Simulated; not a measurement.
KMnF3:

```xyz
5
Lattice="4.1893 0.0000 0.0000 0.0000 4.1893 0.0000 0.0000 0.0000 4.1893" Properties=species:S:1:pos:R:3 pbc="T T T"
Mn    0.0000    0.0000    0.0000
K     2.0947    2.0947    2.0947
F     0.0000    0.0000    2.0947
F     0.0000    2.0947    0.0000
F     2.0947    0.0000    0.0000
```

Base run:

```yaml
Program: an electronic-structure code
Functional: r2SCAN
Potentials_or_basis: built-in PAW
Cutoff: 500 eV
Density_cutoff: 2000 eV
k_mesh: 6 × 6 × 6
Occupations: fermi-dirac, width 0.05 eV
Spin: collinear spin, ferromagnetic start
Starting_moments: "[4.0, 0.0, 0.0, 0.0, 0.0] μB"
```

Its results: band gap on the k mesh 2.02 eV, indirect (least direct gap 3.43 eV); pressure -0.1 GPa; net moment 5.00 μB per cell; site moments Mn +4.23; K -0.00; F +0.07 μB.

Task: The run is repeated on the same cell with these changes: functional from r2SCAN to PBEsol; cutoff from 500 eV to 420 eV; density cutoff from 2000 eV to 1680 eV. What comes out?

Result: Band gap on the k mesh 1.07 eV, indirect (least direct gap 1.97 eV); pressure -0.4 GPa; net moment 5.00 μB per cell; site moments Mn +4.15; K +0.00; F +0.08 μB.

r2SCAN gives the wider gap, since meta-GGAs in the generalised Kohn-Sham scheme recover part of the derivative discontinuity.

Caveats: a cell with one magnetic atom can't hold antiferromagnetic order, which such compounds often take; the PAW data sets come from PBE, with cores solved anew for the run's functional, which leaves a small shift of forces and pressure; the magnetic or orbital state may not be the lowest (some runs).

Not every run made on this cell is shown here.

Wall-clock times with 5 atoms in the input: PBEsol band structure, 5.3 s on 2 threads of Intel Xeon 6975P-C (Granite Rapids); r2SCAN band structure, 5.4 s on 2 threads of AMD EPYC 9R45 (Zen 5). Launch command: `dft run input.yaml --threads 2 --pin off --max-ram 5632MiB --backend cpu --events-out ev --progress --plain --runs-dir out`. Each time covers all that its run computed. The hosts were shared, and the program was a development build.
